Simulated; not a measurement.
# TiO2 with nitrogen replacing O — gradients around a point defect

Defect: nitrogen replacing O, cell charge -1, 48 atoms; a supercell of TiO2 (space group Pbcn) built from a COD entry, with the ions relaxed around the defect (PBE).

```yaml
crystal:
  lattice:
    - [-4.51500, 5.49700, 4.93900]
    - [4.51500, -5.49700, 4.93900]
    - [4.51500, 5.49700, -4.93900]
  atoms:
    - { symbol: Ti, position: [0.21487, 0.13101, 0.09057] }
    - { symbol: Ti, position: [0.70844, 0.62238, 0.08516] }
    - { symbol: Ti, position: [0.71353, 0.12355, 0.58765] }
    - { symbol: Ti, position: [0.21152, 0.62441, 0.58627] }
    - { symbol: Ti, position: [0.53344, 0.61480, 0.41078] }
    - { symbol: Ti, position: [0.03757, 0.12363, 0.41292] }
    - { symbol: Ti, position: [0.03870, 0.62764, 0.91395] }
    - { symbol: Ti, position: [0.53800, 0.12460, 0.91307] }
    - { symbol: Ti, position: [0.78760, 0.37532, 0.41273] }
    - { symbol: Ti, position: [0.28735, 0.87427, 0.41521] }
    - { symbol: Ti, position: [0.29410, 0.37647, 0.90977] }
    - { symbol: Ti, position: [0.78879, 0.87638, 0.91541] }
    - { symbol: Ti, position: [0.46150, 0.37249, 0.57320] }
    - { symbol: Ti, position: [0.95993, 0.87662, 0.58829] }
    - { symbol: Ti, position: [0.96432, 0.37533, 0.08600] }
    - { symbol: Ti, position: [0.45961, 0.87430, 0.08770] }
    - { symbol: N, position: [0.40247, 0.34445, 0.32883] }
    - { symbol: O, position: [0.89943, 0.84462, 0.32469] }
    - { symbol: O, position: [0.90156, 0.34562, 0.82741] }
    - { symbol: O, position: [0.40053, 0.84495, 0.82587] }
    - { symbol: O, position: [0.51874, 0.57493, 0.17306] }
    - { symbol: O, position: [0.01848, 0.07440, 0.17485] }
    - { symbol: O, position: [0.01768, 0.57445, 0.67366] }
    - { symbol: O, position: [0.51974, 0.07482, 0.67488] }
    - { symbol: O, position: [0.34731, 0.67573, 0.44513] }
    - { symbol: O, position: [0.84957, 0.17516, 0.44409] }
    - { symbol: O, position: [0.84936, 0.67589, 0.94471] }
    - { symbol: O, position: [0.34990, 0.17485, 0.94202] }
    - { symbol: O, position: [0.22830, 0.40515, 0.55724] }
    - { symbol: O, position: [0.73468, 0.90883, 0.55783] }
    - { symbol: O, position: [0.73079, 0.40493, 0.05554] }
    - { symbol: O, position: [0.23084, 0.90332, 0.05507] }
    - { symbol: O, position: [0.60128, 0.65825, 0.67631] }
    - { symbol: O, position: [0.09983, 0.15548, 0.67421] }
    - { symbol: O, position: [0.09915, 0.65552, 0.17449] }
    - { symbol: O, position: [0.59987, 0.15446, 0.17360] }
    - { symbol: O, position: [0.48115, 0.42798, 0.82744] }
    - { symbol: O, position: [0.97766, 0.92237, 0.82320] }
    - { symbol: O, position: [0.98024, 0.42496, 0.32562] }
    - { symbol: O, position: [0.48145, 0.92587, 0.32702] }
    - { symbol: O, position: [0.65441, 0.32549, 0.55812] }
    - { symbol: O, position: [0.14965, 0.82472, 0.55602] }
    - { symbol: O, position: [0.14984, 0.32372, 0.05458] }
    - { symbol: O, position: [0.64987, 0.82577, 0.05593] }
    - { symbol: O, position: [0.77071, 0.59571, 0.44317] }
    - { symbol: O, position: [0.26832, 0.09339, 0.44708] }
    - { symbol: O, position: [0.26828, 0.59534, 0.94453] }
    - { symbol: O, position: [0.76965, 0.09567, 0.94513] }
```

Sites (sets of like atoms) are named by element and the number of their first atom in this list.

The defect sits at fractional position (0.4025, 0.3445, 0.3288).

Method: Kohn–Sham DFT, PBE, plane waves and PAW, scalar-relativistic, 420 eV cutoff, Γ-centred 3×3×3 k-points, Fermi–Dirac smearing 0.01 eV, cell charge -1.

V_zz is the principal component of the electric field gradient with the largest magnitude, η = (V_xx − V_yy)/V_zz and C_Q = eQV_zz/h.

Moments used: Q(14N) = 20.44 mb; Q(47Ti) = 302.0 mb; Q(17O) = -25.58 mb.

The last gradient column comes from a run on the pure host: its own cell of 12 atoms at the same lattice, PBE, 6×5×6 k-points, ions relaxed with PBE. Small differences can come from the two k-meshes. Its pressure is 5 GPa.

Question: What gradients do the nuclei at and around the defect feel?

Answer: The run is not spin-polarised.

```json
{"site": "N", "atoms alike": "1", "distance (Å)": "0.00", "to the next image (Å)": "8.66", "V_zz (10²¹ V/m²)": "1.41", "η": "0.52", "C_Q (MHz)": "0.697", "V_zz (η) in the pure host": "O -2.73 (0.49)"}
{"site": "Ti1", "atoms alike": "1", "distance (Å)": "1.85", "to the next image (Å)": "6.85", "V_zz (10²¹ V/m²)": "-3.05", "η": "0.57", "C_Q (MHz)": "-22.3", "V_zz (η) in the pure host": "2.68 (0.68)"}
{"site": "Ti5", "atoms alike": "1", "distance (Å)": "1.89", "to the next image (Å)": "7.11", "V_zz (10²¹ V/m²)": "3.58", "η": "0.60", "C_Q (MHz)": "26.2", "V_zz (η) in the pure host": "2.68 (0.68)"}
{"site": "Ti13", "atoms alike": "1", "distance (Å)": "1.96", "to the next image (Å)": "6.77", "V_zz (10²¹ V/m²)": "-2.53", "η": "0.37", "C_Q (MHz)": "-18.5", "V_zz (η) in the pure host": "2.68 (0.68)"}
{"site": "O33", "atoms alike": "1", "distance (Å)": "2.58", "to the next image (Å)": "6.38", "V_zz (10²¹ V/m²)": "-2.63", "η": "0.56", "C_Q (MHz)": "1.62", "V_zz (η) in the pure host": "-2.73 (0.49)"}
{"site": "O29", "atoms alike": "1", "distance (Å)": "2.69", "to the next image (Å)": "6.80", "V_zz (10²¹ V/m²)": "-2.66", "η": "0.50", "C_Q (MHz)": "1.65", "V_zz (η) in the pure host": "-2.73 (0.49)"}
{"site": "Ti7", "atoms alike": "1", "distance (Å)": "4.79", "to the next image (Å)": "5.52", "V_zz (10²¹ V/m²)": "2.82", "η": "0.45", "C_Q (MHz)": "20.6", "V_zz (η) in the pure host": "2.68 (0.68)"}
{"site": "O19", "atoms alike": "1", "distance (Å)": "5.48", "to the next image (Å)": "5.52", "V_zz (10²¹ V/m²)": "-3.01", "η": "0.43", "C_Q (MHz)": "1.86", "V_zz (η) in the pure host": "-2.73 (0.49)"}
```

The nearest sites are listed, then the nearest (where missing) and the farthest of each element: 8 of 48 sites, with |V_zz| up to 3.03 on the others.

Against the pure host, among the host's own atoms, the gradient tensor moves most on Ti13 at 1.96 Å, by 2.82 along its most changed direction (V_zz from 2.68 to -2.53, now along another axis); on O19, the farthest listed (5.48 Å), it moves by 0.34. On Ti1 and Ti13 the largest value lies along another axis than in the host, so the two V_zz can't be compared directly.

The impurity has 3 Ti at 1.85–1.96 Å; also 1 Ti at 3.16 Å.

The defect repeats with the cell of 48 atoms, so it feels its images. O19 lies about as near to a second image as to the first, so V_zz and η there (zeros too) aren't those beside a lone defect. A uniform background compensates the cell's charge.

Time and hardware: of two timed runs behind this (inputs of 12 to 48 atoms), the shorter took 3.5 min of wall time and the longer 9.7 min, on 1 to 4 threads of Arm Neoverse N1 or Arm Neoverse V1. Launch command of the longer: `dft run input.yaml --threads 4 --pin off --max-ram 8192MiB --backend cpu --events-out ev --progress --plain --runs-dir out`. The machines were shared, so the times are rough. The program was a development build.
